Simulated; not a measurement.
Runs of the program on PdPt. The structure is trigonal, space group R-3m (No. 166). The conventional cell has a = 2.767 Å, b = 2.767 Å, c = 13.681 Å, α = 90.00°, β = 90.00°, γ = 120.00°. Pt (site symmetry -3m) has 6 Pt at 2.77 Å and 6 Pd at 2.78 Å as nearest neighbours. Pd (site symmetry -3m) has 6 Pd at 2.77 Å and 6 Pt at 2.78 Å as nearest neighbours. The cell comes from a database or a generator and needn't be the stable form of this composition.

| task | level | spin | cell | k mesh | cutoff (eV) | points for each segment of the path | gap on the mesh (eV) | pressure (GPa) | relaxed volume (Å³/atom) |
| --- | --- | --- | --- | --- | --- | --- | --- | --- | --- |
| band structure | r2SCAN | SOC, no magnetisation | as given | 8 × 8 × 8 | 500 | 14 | none | -0.3 | - |
| band structure | r2SCAN | off | as given | 8 × 8 × 8 | 500 | 14 | none | -0.4 | - |
| relaxation of cell and atoms | PBEsol | off | relaxed | 11 × 11 × 11 | 420 | - | none | 0.0 | (b) |
| relaxation of cell and atoms | r2SCAN | off | relaxed | 11 × 11 × 11 | 500 | - | none | 0.0 | (a) |
| relaxation of cell and atoms | PBEsol+D3(BJ) | off | relaxed | 11 × 11 × 11 | 420 | - | none | 0.0 | 14.30 |
| relaxation of cell and atoms | PBEsol+D4 | off | relaxed | 11 × 11 × 11 | 420 | - | none | 0.0 | 14.52 |

Alike in all rows: potentials or basis built-in PAW; smearing fermi-dirac 0.05 eV.

Question: Estimate the missing entries.

Answer: (a) 15.05; (b) 14.74.

Caveats: the PAW data sets come from PBE, with cores solved anew for the run's functional, which leaves a small shift of forces and pressure; the plane-wave basis is chosen anew once the cell has moved, so the energies of steps on either side of that aren't comparable (some runs); pairwise dispersion overbinds metals, which lowers pressure and volume (some runs); spin-orbit coupling is left out, which moves the levels of the heavy elements (some runs).

A k mesh can miss the band edges, and rows without SOC leave out spin-orbit coupling on Pd, Pt.

A gap of «none» marks a metal or a gap under the smearing width.

Runs at the PBE level aren't shown here.

Wall time of the runs with 2 atoms in the input: r2SCAN band structure, 6 s; PBEsol cell relaxation, 17 s; PBEsol+D3(BJ) cell relaxation, 19 s; PBEsol+D4 cell relaxation, 20 s; r2SCAN cell relaxation, 35 s; r2SCAN band structure with spin-orbit coupling, 47 s. They ran on 2 threads of Arm Neoverse V1. Launch command: `dft run input.yaml --threads 2 --pin off --max-ram 5632MiB --backend cpu --events-out ev --progress --plain --runs-dir out`. This isn't a like-for-like benchmark. The hosts were shared with other jobs. The program was a development build.
